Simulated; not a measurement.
A run of the program is set up as follows.

File input.yaml:

```yaml
crystal:
  lattice:
    - [-2.8796417686, 2.8796417686, 5.3120331278]
    - [2.8796417686, -2.8796417686, 5.3120331278]
    - [2.8796417686, 2.8796417686, -5.3120331278]
  atoms:
    - { symbol: Ge, position: [0.75, 0.25, 0.5] }
    - { symbol: Ge, position: [0.0, 0.0, 0.0] }
    - { symbol: P, position: [0.65543686, 0.125, 0.03043686] }
    - { symbol: P, position: [0.09456314, 0.625, 0.96956314] }
    - { symbol: P, position: [0.375, 0.34456314, 0.46956314] }
    - { symbol: P, position: [0.875, 0.90543686, 0.53043686] }
    - { symbol: Mg, position: [0.25, 0.75, 0.5] }
    - { symbol: Mg, position: [0.5, 0.5, 0.0] }
hamiltonian:
  xc: revpbe
  pseudopotentials: { kind: paw }
kpoints:
  mp_grid: { grid: [5, 5, 5] }
  band_path:
    path:
      - [[0.0, 0.0, 0.0], [0.0, 0.0, 0.5], [-0.1469350426, 0.1469350426, 0.5], [-0.3234675213, 0.3234675213, 0.3234675213], [0.0, 0.0, 0.0], [0.5, 0.5, -0.5], [0.3234675213, 0.6765324787, -0.3234675213], [0.0, 0.5, 0.0], [0.25, 0.25, 0.25], [0.5, 0.5, -0.1469350426], [0.5, 0.5, -0.5]]
      - [[0.0, 0.0, 0.5], [0.25, 0.25, 0.25]]
    npoints: 10
scf:
  occupations: { method: fermi_dirac, width: 0.05 }
  n_extra_bands: 20
output:
  forces: true
  stress: true
  eigenvalues: true
  fatbands: true
  write_density: true
  write_potential: true
  elf: true
  volumetric_format: npy
```

Potentials or basis: built-in PAW.

Run with:

```console
$ dft run input.yaml --threads 4 --pin off --max-ram 11264MiB --backend cpu --events-out ev --progress --plain --runs-dir out
```

(1) Estimate the pressure.

(2) Predict the largest force.

(3) Estimate the band gap along the path.

## Answers

(1) 3.1 GPa.

(2) 0.163 eV/Å.

(3) 1.55 eV, direct.

Caveat: the PAW data sets come from PBE, with cores solved anew for the run's functional, which leaves a small shift of forces and pressure.

Run time: the revPBE band structure behind this (8 atoms in its input) needed 12 s (wall time) on 4 threads of Intel Xeon Platinum 8559C (Emerald Rapids), with a peak memory of 0.99 GiB. The host was shared with other jobs. The program was a development build.
